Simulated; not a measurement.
A run of the program is set up as follows.

input.yaml

```yaml
crystal:
  lattice:
    - [4.0504045371, 0.0, 0.0]
    - [-2.0252022685, 3.5077532247, 0.0]
    - [0.0, 0.0, 10.993359]
  atoms:
    - { symbol: Ge, position: [0.6666666667, 0.3333333333, 0.414848] }
    - { symbol: Ge, position: [0.3333333333, 0.6666666667, 0.914848] }
    - { symbol: Ge, position: [0.0, 0.0, 0.477452] }
    - { symbol: Ge, position: [0.0, 0.0, 0.977452] }
kpoints:
  mp_grid: { grid: [8, 8, 3] }
  band_path:
    path:
      - [0.0, 0.0, 0.0]
      - [0.5, 0.0, 0.0]
      - [0.3333333333, 0.3333333333, 0.0]
      - [0.0, 0.0, 0.0]
      - [0.0, 0.0, 0.5]
      - [0.5, 0.0, 0.5]
      - [0.3333333333, 0.3333333333, 0.5]
      - [0.0, 0.0, 0.5]
    npoints: 12
scf:
  occupations: { method: fermi_dirac, width: 0.05 }
hamiltonian:
  xc: r2scan
  pseudopotentials: { kind: all_electron, lapw: { basis_error: 0.002 } }
output:
  forces: true
  stress: true
  eigenvalues: true
```

Potentials or basis: all-electron LAPW, scalar-relativistic.

Launch:

```sh
$ dft run input.yaml --threads 2 --pin off --max-ram 8192MiB --backend cpu --events-out ev --progress --plain --runs-dir out
```

**Question.** What does it give for the pressure?

**Answer.** -1.8 GPa.

**Question.** What does it give for the band gap along the path?

**Answer.** None (metal or under the smearing width).

**Question.** What does it give for the largest force?

**Answer.** 0.266 eV/Å.

Forces on the atoms (eV/Å):
```
Ge   0.000  0.000  0.266
Ge   0.000  0.000  0.266
Ge   0.000  0.000 -0.266
Ge   0.000  0.000 -0.266
```

Time and hardware: the r2SCAN band structure behind this (4 atoms in its input) took 76 s (wall time) on 2 threads of Arm Neoverse V2, with a peak memory of 0.59 GiB. The host was shared, so the time is rough. The program was a development build.
